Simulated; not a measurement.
The system is TiSe2.

```
Se Ti
1.0
     3.53600    0.00000    0.00000
    -1.76800    3.06227    0.00000
     0.00000    0.00000    6.00400
Se Ti
2 1
Direct
  0.66667 0.33333 0.74480
  0.33333 0.66667 0.25520
  0.00000 0.00000 0.00000
```

Base run:

- Program: an electronic-structure code
- Functional: PBE
- Potentials or basis: NC
- Cutoff: 1170 eV (not typed: the program's choice for these potentials)
- k mesh: 9 × 9 × 5
- Occupations: fermi-dirac, width 0.05 eV
- Spin: no spin polarisation

Its results: band gap on the k mesh none (metal or under the smearing width); pressure 1.4 GPa; largest force 0.069 eV/Å.

Task: The run is repeated on the same cell with these changes: functional from PBE to r2SCAN; potentials or basis from NC to built-in PAW; cutoff from 1170 eV (not typed: the program's choice for these potentials) to 500 eV (not typed: the program's choice for these potentials). What comes out?

Result: Band gap on the k mesh none (metal or under the smearing width); pressure 0.9 GPa; largest force 0.157 eV/Å.

Caveats: this functional lacks dispersion, which binds the layers, so the pressure and a relaxed spacing across them are unreliable (some runs); the PAW data sets come from PBE, with cores solved anew for the run's functional, which leaves a small shift of forces and pressure (some runs).

Time and hardware: of two timed runs behind this (inputs of 3 atoms), the shorter took 10 s of wall time and the longer 16 s, on 2 threads of Arm Neoverse V2. Of these: PBE band structure, 16 s. Launch command: `dft run input.yaml --threads 2 --pin off --max-ram 5120MiB --backend cpu --events-out ev --progress --plain --runs-dir out`. The hosts were shared, so the times are rough. The program was a development build.
